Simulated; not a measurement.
All-electron card of NaTl

```yaml
crystal:
  lattice:
    - [0.00000, 3.73530, 3.73530]
    - [3.73530, 0.00000, 3.73530]
    - [3.73530, 3.73530, 0.00000]
  atoms:
    - { symbol: Na, position: [0.50000, 0.50000, 0.50000] }
    - { symbol: Na, position: [0.75000, 0.75000, 0.75000] }
    - { symbol: Tl, position: [0.00000, 0.00000, 0.00000] }
    - { symbol: Tl, position: [0.25000, 0.25000, 0.25000] }
```

Atom numbers follow the list: Na1, Na2, Tl3, Tl4.

The conventional cell has a = 7.471 Å, b = 7.471 Å, c = 7.471 Å, α = 90.00°, β = 90.00°, γ = 90.00°. Around Na (atom 1) lie 4 Na at 3.23 Å and 4 Tl at 3.23 Å. Tl (atom 3) is surrounded by 4 Na at 3.23 Å and 4 Tl at 3.23 Å.

The structure is an experimental refinement, used without relaxation.

No spin–orbit coupling, which matters for the heavy atoms here.

Levels of theory: DFT, PBE, all-electron LAPW, scalar-relativistic; DFT, PBE, PAW with the program's default frozen-core files, scalar-relativistic.

For LAPW: a Γ-centred 10×10×10 k mesh, Fermi–Dirac smearing of 0.05 eV, basis error target 1 meV/atom, no spin polarisation. PAW takes a cutoff of 420 eV at this cell. The runs share mesh, smearing and spin set-up. Values come from LAPW unless marked.

```
Pressure at this cell : 1.83 GPa
Volume per atom       : 26.06 Å³
```

Task: Predict this quantity. Löwdin charges (with 0.04 e of the cell spilling out of the atomic basis, so their sizes and signs hang on that basis).

Result: Na1 0.70, Tl3 -0.68 e.

Task: Predict this quantity. Bader charges (from the PAW run).

Result: Na1 +0.73, Tl3 -0.73 e.

Task: Give the computed value. Density of states at the Fermi level (0.2 eV bin).

Result: 1.06 states/eV per cell.

Task: Band gap: what does the calculation give?

Result: none: bands cross the Fermi level, a metal.

Of two timed runs behind this (inputs of 4 atoms), the shorter took 38 s of wall time and the longer 1.7 min, on one thread (processor not recorded). Launch command: `dft run input.yaml --threads 1 --pin off --max-ram 3072MiB --backend cpu --events-out ev --progress --plain --runs-dir out`. The program was a development build.
